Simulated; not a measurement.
## Quadrupolar parameters in Cs4TlSbCl12

The cell is a computed structure from the Materials Project (it need not be an observed phase), taken as it stands.

Space group P4/mmm (No. 123); a = 7.6569, c = 10.6296 Å.

```
site  Wyckoff  site symmetry       x       y       z
  Cs       4i           2mm.  0.5000  0.0000  0.7774
  Tl       1a          4/mmm  0.0000  0.0000  0.0000
  Sb       1d          4/mmm  0.5000  0.5000  0.5000
 Cl7       2g            4mm  0.0000  0.0000  0.7519
 Cl8       2h            4mm  0.5000  0.5000  0.2727
 Cl9       4k           m.2m  0.7232  0.7232  0.5000
Cl10       4j           m.2m  0.2439  0.2439  0.0000
```

One atom of each set is listed.

The numbers come from a DFT calculation (PBE, plane waves and PAW, scalar-relativistic, 420 eV cutoff, Γ-centred 4×4×3 k-points, Fermi–Dirac smearing 0.02 eV).

V_zz is the principal component of the electric field gradient with the largest magnitude, η = (V_xx − V_yy)/V_zz and C_Q = eQV_zz/h.

¹³³Cs: I = 7/2, Q = -3.430 mb; 121Sb: I = 5/2, Q = -543.0 mb; ³⁷Cl: I = 3/2, Q = -63.93 mb. Nuclear quadrupole moments: year-2017 set (Pyykkö).

Q: Which values are expected at the nuclei?

A: 

```tsv
site	atoms	first shell	V_zz (10²¹ V/m²)	η	C_Q (MHz)
Cs	4	12 Cl at 3.60–4.01 Å	-2.32	0.13	0.192
Tl	1	6 Cl at 2.64 Å	-0.88	0.00	–
Sb	1	6 Cl at 2.42 Å	-0.31	0.00	4.11
Cl7	2	1 Tl at 2.64 Å	13.49	0.00	-20.9
Cl8	2	1 Sb at 2.42 Å	24.9	0.00	-38.5
Cl9	4	1 Sb at 2.42 Å	24.8	0.02	-38.4
Cl10	4	1 Tl at 2.64 Å	12.39	0.02	-19.2
```

An axis of threefold or higher order runs through Tl, Sb, Cl7 and Cl8, so V_zz lies along it and η is zero. At Cl9 V_zz points along its bond to Sb (within 1°). At Cl10 V_zz points along its bond to Tl (within 1°).

Tl has no stable isotope with a ground-state quadrupole moment in the table, so no C_Q is given.

Spin–orbit coupling is left out, which by the program's warning shifts gradients at and beside heavy atoms such as Tl by some per cent, and by up to a factor of two. With these PAW files V_zz is typically within 2 to 3 % of all-electron values, but misses above 10 % occur on Sb. With a gap of 0.9 eV on this mesh, small gradients can still move by 0.1 × 10²¹ V/m² or more as the k-mesh gets denser.

Hardware: 1 thread of Arm Neoverse V1 (aarch64; 8 cores open to the job, memory cap 2.5 GiB, no GPU), a shared host with a load of 0.6 a core. Wall time 76 s, CPU time 76 s, peak memory 1.1 GiB.
